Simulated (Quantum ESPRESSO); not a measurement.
# AlAu (Pm-3m) in Quantum ESPRESSO: further runs, part 2 of 3

Quantum ESPRESSO 7.5. Earlier steps stand in the parts before.

### Step 3. Phonons, PBEsol, target pressure 15 GPa, at which the enthalpy is minimised

File pw.in:

```
&CONTROL
  calculation = 'scf'
  prefix = 'pwscf'
  outdir = './tmp'
  pseudo_dir = './pseudo'
  tprnfor = .true.
  tstress = .true.
  disk_io = 'low'
/
&SYSTEM
  ibrav = 0
  nat = 2
  ntyp = 2
  ecutwfc = 45
  ecutrho = 360
  nbnd = 13
  occupations = 'smearing'
  smearing = 'mv'
  degauss = 0.01469973
/
&ELECTRONS
  conv_thr = 4d-10
  electron_maxstep = 120
  mixing_beta = 0.5
/
ATOMIC_SPECIES
Au   196.9666 au_pbesol_v1.uspp.F.UPF
Al    26.9815 al_pbesol_v1.uspp.F.UPF
CELL_PARAMETERS bohr
   6.0923674217    0.0000000000    0.0000000000
   0.0000000000    6.0923674217    0.0000000000
   0.0000000000    0.0000000000    6.0923674217
ATOMIC_POSITIONS bohr
Au     3.0461837108    3.0461837108    3.0461837108
Al     0.0000000000    0.0000000000    0.0000000000
K_POINTS automatic
8 8 8 0 0 0
```

File relax.in:

```
&CONTROL
  calculation = 'vc-relax'
  prefix = 'pwscf'
  outdir = './tmp'
  pseudo_dir = './pseudo'
  tprnfor = .true.
  tstress = .true.
  disk_io = 'low'
  nstep = 40
  forc_conv_thr = 0.0001
  etot_conv_thr = 1d-06
/
&SYSTEM
  ibrav = 0
  nat = 2
  ntyp = 2
  ecutwfc = 45
  ecutrho = 360
  nbnd = 13
  occupations = 'smearing'
  smearing = 'mv'
  degauss = 0.01469973
/
&ELECTRONS
  conv_thr = 4d-10
  electron_maxstep = 120
  mixing_beta = 0.5
/
&IONS
  ion_dynamics = 'bfgs'
/
&CELL
  cell_dynamics = 'bfgs'
  press = 150
  press_conv_thr = 0.2
/
ATOMIC_SPECIES
Au   196.9666 au_pbesol_v1.uspp.F.UPF
Al    26.9815 al_pbesol_v1.uspp.F.UPF
CELL_PARAMETERS bohr
   6.0923674217    0.0000000000    0.0000000000
   0.0000000000    6.0923674217    0.0000000000
   0.0000000000    0.0000000000    6.0923674217
ATOMIC_POSITIONS bohr
Au     3.0461837108    3.0461837108    3.0461837108
Al     0.0000000000    0.0000000000    0.0000000000
K_POINTS automatic
8 8 8 0 0 0
```

File scf2.in:

```
&CONTROL
  calculation = 'scf'
  prefix = 'pwscf'
  outdir = './tmp'
  pseudo_dir = './pseudo'
  tprnfor = .true.
  tstress = .true.
  disk_io = 'low'
/
&SYSTEM
  ibrav = 0
  nat = 2
  ntyp = 2
  ecutwfc = 45
  ecutrho = 360
  nbnd = 13
  occupations = 'smearing'
  smearing = 'mv'
  degauss = 0.01469973
/
&ELECTRONS
  conv_thr = 1d-13
  electron_maxstep = 120
  mixing_beta = 0.5
  startingpot = 'file'
  startingwfc = 'file'
/
ATOMIC_SPECIES
Au   196.9666 au_pbesol_v1.uspp.F.UPF
Al    26.9815 al_pbesol_v1.uspp.F.UPF
CELL_PARAMETERS bohr
   5.8177679971    0.0000000000    0.0000000000
   0.0000000000    5.8177679971    0.0000000000
   0.0000000000    0.0000000000    5.8177679971
ATOMIC_POSITIONS bohr
Au     2.9088839986    2.9088839986    2.9088839986
Al     0.0000000000    0.0000000000    0.0000000000
K_POINTS automatic
8 8 8 0 0 0
```

File ph.in:

```
phonons of AlAu
&INPUTPH
  prefix = 'pwscf'
  outdir = './tmp'
  tr2_ph = 1d-18
  fildyn = 'dyn'
  niter_ph = 90
  alpha_mix(1) = 0.4
/
0.0000000000 0.0000000000 0.0000000000
```

File dynmat.in:

```
&INPUT
  fildyn = 'dyn'
  asr = 'crystal'
  filout = 'dynmat.disp'
  fileig = 'dynmat.eig'
/
```

Potentials or basis: GBRV 1.5 PBEsol.

Run with:

```bash
$ OMP_NUM_THREADS=1 pw.x -in pw.in > pw.out
$ OMP_NUM_THREADS=1 pw.x -in relax.in > relax.out
$ OMP_NUM_THREADS=1 pw.x -in scf2.in > scf2.out
$ OMP_NUM_THREADS=1 ph.x -in ph.in > ph.out
$ OMP_NUM_THREADS=1 dynmat.x -in dynmat.in > dynmat.out
```

pw.out:

```text
This program is part of the open-source Quantum ESPRESSO suite
     for quantum simulation of materials; please cite
[... 9 lines left out ...]
     --------------------
     sticks:   dense  smooth     PW     G-vecs:    dense   smooth      PW
     Sum        1069     529    177                26001     9171    1743

     Using Slab Decomposition

     bravais-lattice index     =            0
     lattice parameter (alat)  =       6.0924  a.u.
     unit-cell volume          =     226.1300 (a.u.)^3
     number of atoms/cell      =            2
     number of atomic types    =            2
     number of electrons       =        14.00
     number of Kohn-Sham states=           13
     kinetic-energy cutoff     =      45.0000  Ry
     charge density cutoff     =     360.0000  Ry
     scf convergence threshold =      4.0E-10
     mixing beta               =       0.5000
     number of iterations used =            8  plain     mixing
     Exchange-correlation= SLA  PW   PSX  PSC
                           (   1   4  10   8   0   0   0)

     celldm(1)=   6.092367  celldm(2)=   0.000000  celldm(3)=   0.000000
     celldm(4)=   0.000000  celldm(5)=   0.000000  celldm(6)=   0.000000

     crystal axes: (cart. coord. in units of alat)
               a(1) = (   1.000000   0.000000   0.000000 )
               a(2) = (   0.000000   1.000000   0.000000 )
               a(3) = (   0.000000   0.000000   1.000000 )

     reciprocal axes: (cart. coord. in units 2 pi/alat)
               b(1) = (  1.000000  0.000000  0.000000 )
               b(2) = (  0.000000  1.000000  0.000000 )
               b(3) = (  0.000000  0.000000  1.000000 )

     PseudoPot. # 1 for Au read from file:
     au_pbesol_v1.uspp.F.UPF
     Pseudo is Ultrasoft + core correction, Zval = 11.0
     Generated by new atomic code, or converted to UPF format
     Using radial grid of  985 points,  7 beta functions with:
                l(1) =   0
                l(2) =   0
                l(3) =   1
                l(4) =   1
                l(5) =   2
                l(6) =   2
                l(7) =   3
     Q(r) pseudized with  6 coefficients,  rinner =    1.900   1.900   1.900
                                                       1.900   1.900   1.900
                                                       1.900

     PseudoPot. # 2 for Al read from file:
     al_pbesol_v1.uspp.F.UPF
     Pseudo is Ultrasoft + core correction, Zval =  3.0
     Generated by new atomic code, or converted to UPF format
     Using radial grid of  893 points,  3 beta functions with:
                l(1) =   0
                l(2) =   1
                l(3) =   2
     Q(r) pseudized with  8 coefficients,  rinner =    0.900   0.900   0.900
                                                       0.900   0.900

     atomic species   valence    mass     pseudopotential
     Au               11.00   196.96660     Au( 1.00)
     Al                3.00    26.98150     Al( 1.00)

     48 Sym. Ops., with inversion, found

   Cartesian axes

     site n.     atom                  positions (alat units)
         1        Au     tau(   1) = (   0.5000000   0.5000000   0.5000000  )
         2        Al     tau(   2) = (   0.0000000   0.0000000   0.0000000  )

     number of k points=    35  Marzari-Vanderbilt smearing, width (Ry)=  0.0147
                       cart. coord. in units 2pi/alat
        k(    1) = (   0.0000000   0.0000000   0.0000000), wk =   0.0039062
        k(    2) = (   0.0000000   0.0000000   0.1250000), wk =   0.0234375
        k(    3) = (   0.0000000   0.0000000   0.2500000), wk =   0.0234375
        k(    4) = (   0.0000000   0.0000000   0.3750000), wk =   0.0234375
        k(    5) = (   0.0000000   0.0000000  -0.5000000), wk =   0.0117188
        k(    6) = (   0.0000000   0.1250000   0.1250000), wk =   0.0468750
[... 27 lines left out ...]
        k(   34) = (   0.3750000  -0.5000000  -0.5000000), wk =   0.0234375
        k(   35) = (  -0.5000000  -0.5000000  -0.5000000), wk =   0.0039062

     Dense  grid:    26001 G-vectors     FFT dimensions: (  40,  40,  40)

     Smooth grid:     9171 G-vectors     FFT dimensions: (  27,  27,  27)

     Initial potential from superposition of free atoms

     starting charge      13.9975, renormalised to      14.0000
     Starting wfcs are   13 randomized atomic wfcs

     Self-consistent Calculation

     iteration #  1     ecut=    45.00 Ry     beta= 0.50
     Davidson diagonalization with overlap
     ethr =  1.00E-02,  avg # of iterations =  4.0

     total energy              =    -121.35825220 Ry
     estimated scf accuracy    <       0.24373108 Ry

     iteration #  2     ecut=    45.00 Ry     beta= 0.50
     Davidson diagonalization with overlap
     ethr =  1.74E-03,  avg # of iterations =  2.0
[... 57 lines left out ...]
     total energy              =    -121.45263821 Ry
     estimated scf accuracy    <          1.1E-09 Ry

     iteration # 11     ecut=    45.00 Ry     beta= 0.50
     Davidson diagonalization with overlap
     ethr =  7.72E-12,  avg # of iterations =  1.6

     End of self-consistent calculation

          k = 0.0000 0.0000 0.0000 (  1189 PWs)   bands (ev):

     1.1778   5.9210   5.9210   7.8045   7.8045   7.8045  15.3250  15.3250
    15.3250  19.0747  19.9174  19.9174  29.2083

          k = 0.0000 0.0000 0.1250 (  1177 PWs)   bands (ev):

     1.4314   5.9687   6.0131   7.6537   7.6537   7.8204  13.6801  15.7148
    15.7148  19.5184  19.6670  21.5918  27.0090
[... 153 lines left out ...]
     5.2092   5.5930   5.6900   8.0757   8.3289  10.6978  11.4878  13.1371
    14.5143  15.5280  16.1711  18.2130  19.2814

          k = 0.3750-0.5000-0.5000 (  1128 PWs)   bands (ev):

     5.2362   5.5546   5.5546   8.2037   8.6641  12.2950  12.3001  12.4916
    12.4916  16.3204  16.7940  17.2231  17.2231

          k =-0.5000-0.5000-0.5000 (  1088 PWs)   bands (ev):

     5.3951   5.3951   5.3951   8.6708   8.6708  12.0582  13.4430  13.4430
    13.4430  14.6399  16.0720  16.0720  16.0720

     the Fermi energy is    12.5085 ev

!    total energy              =    -121.45263821 Ry
     estimated scf accuracy    <          2.9E-11 Ry
     smearing contrib. (-TS)   =      -0.00009340 Ry
     internal energy E=F+TS    =    -121.45254481 Ry

     The total energy is F=E-TS. E is the sum of the following terms:
     one-electron contribution =      -0.07376980 Ry
     hartree contribution      =      14.03061793 Ry
     xc contribution           =     -66.17908932 Ry
     ewald contribution        =     -69.23030362 Ry

     convergence has been achieved in  11 iterations

     Forces acting on atoms (cartesian axes, Ry/au):

     atom    1 type  1   force =     0.00000000    0.00000000    0.00000000
     atom    2 type  2   force =     0.00000000    0.00000000    0.00000000

     Total force =     0.000000     Total SCF correction =     0.000000

     Computing stress (Cartesian axis) and pressure

          total   stress  (Ry/bohr**3)                   (kbar)     P=      -52.13
  -0.00035434   0.00000000   0.00000000          -52.13        0.00        0.00
   0.00000000  -0.00035434   0.00000000            0.00      -52.13        0.00
   0.00000000   0.00000000  -0.00035434            0.00        0.00      -52.13

=------------------------------------------------------------------------------=
   JOB DONE.
=------------------------------------------------------------------------------=
```

relax.out:

```text
This program is part of the open-source Quantum ESPRESSO suite
     for quantum simulation of materials; please cite
[... 9 lines left out ...]
     --------------------
     sticks:   dense  smooth     PW     G-vecs:    dense   smooth      PW
     Sum        1069     529    177                26001     9171    1743
[... 2006 lines left out ...]
   0.00101821   0.00000000   0.00000000          149.78        0.00        0.00
   0.00000000   0.00101821   0.00000000            0.00      149.78        0.00
   0.00000000   0.00000000   0.00101821            0.00        0.00      149.78

=------------------------------------------------------------------------------=
   JOB DONE.
=------------------------------------------------------------------------------=
```

scf2.out:

```text
This program is part of the open-source Quantum ESPRESSO suite
     for quantum simulation of materials; please cite
[... 9 lines left out ...]
     --------------------
     sticks:   dense  smooth     PW     G-vecs:    dense   smooth      PW
     Sum         973     489    161                22743     8121    1503
[... 330 lines left out ...]
   0.00101819   0.00000000   0.00000000          149.78        0.00        0.00
   0.00000000   0.00101819   0.00000000            0.00      149.78        0.00
   0.00000000   0.00000000   0.00101819            0.00        0.00      149.78

=------------------------------------------------------------------------------=
   JOB DONE.
=------------------------------------------------------------------------------=
```

Run time: 3.4 min. Hardware: 1 thread of Intel Xeon Platinum 8488C (Sapphire Rapids), shared host; peak memory 0.22 GiB.

What came out:

```yaml
Free_energy: -1652.3558 eV
Relaxed_volume: 14.59 Å³/atom
Relaxed_cell: a = 3.079 Å, b = 3.079 Å, c = 3.079 Å, α = 90.00°, β = 90.00°, γ = 90.00°
Space_group_after_relaxing_to_0.05_Å: Pm-3m (No. 221)
Pressure_after_relaxing: 15.0 GPa
Band_gap_on_the_k_mesh: none (metal or under the smearing width)
Highest_phonon_frequency_at_Γ: 221 cm⁻¹
```

The path:
| step | energy change (eV) | largest force (eV/Å) | pressure (GPa) | volume (Å³) |
| --- | --- | --- | --- | --- |
| 1 | 0.0000 | 0.0000 | -5.21 | 33.51 |
| 2 | 0.0179 | 0.0000 | 8.58 | 30.17 |
| 3 | 0.1249 | 0.0000 | 17.50 | 28.84 |
| 4 | 0.0885 | 0.0000 | 14.85 | 29.20 |
| 5 | 0.0904 | 0.0000 | 15.00 | 29.18 |

Final structure:
```xyz
2
Lattice="3.0786 0.0000 0.0000 0.0000 3.0786 0.0000 0.0000 0.0000 3.0786" Properties=species:S:1:pos:R:3 pbc="T T T"
Au    1.5393    1.5393    1.5393
Al    0.0000    0.0000    0.0000
```

Levels at points of the mesh, in eV from the Fermi level:
```
              k point  band 5  band 6  band 7  band 8  band 9  band 10
   (0.00, 0.00, 0.00)   -5.34   -5.34    2.77    2.77    2.77     7.63
  (0.00, 0.00, -0.50)   -6.46   -5.20   -3.61    5.32    7.39     7.39
 (0.00, -0.50, -0.50)   -4.31   -4.29   -4.29   -1.30    1.30     7.62
(-0.50, -0.50, -0.50)   -4.24   -0.18    0.46    0.46    0.46     2.73
```

Phonon frequencies in cm⁻¹ (negative: imaginary):
| q point | frequencies |
| --- | --- |
| (0.000, 0.000, 0.000) | -10 -10 -10 221 221 221 |

Optical modes at Γ, degenerate ones joined:
| cm⁻¹ | components | symmetry | active in |
| --- | --- | --- | --- |
| 220 | 3 | T1u | IR |

Caveat: the mesh is thin for the phonons of a metal; the cell is more than 3 GPa from zero pressure, which shifts response properties.

(Part 2 of 3 ends here.)
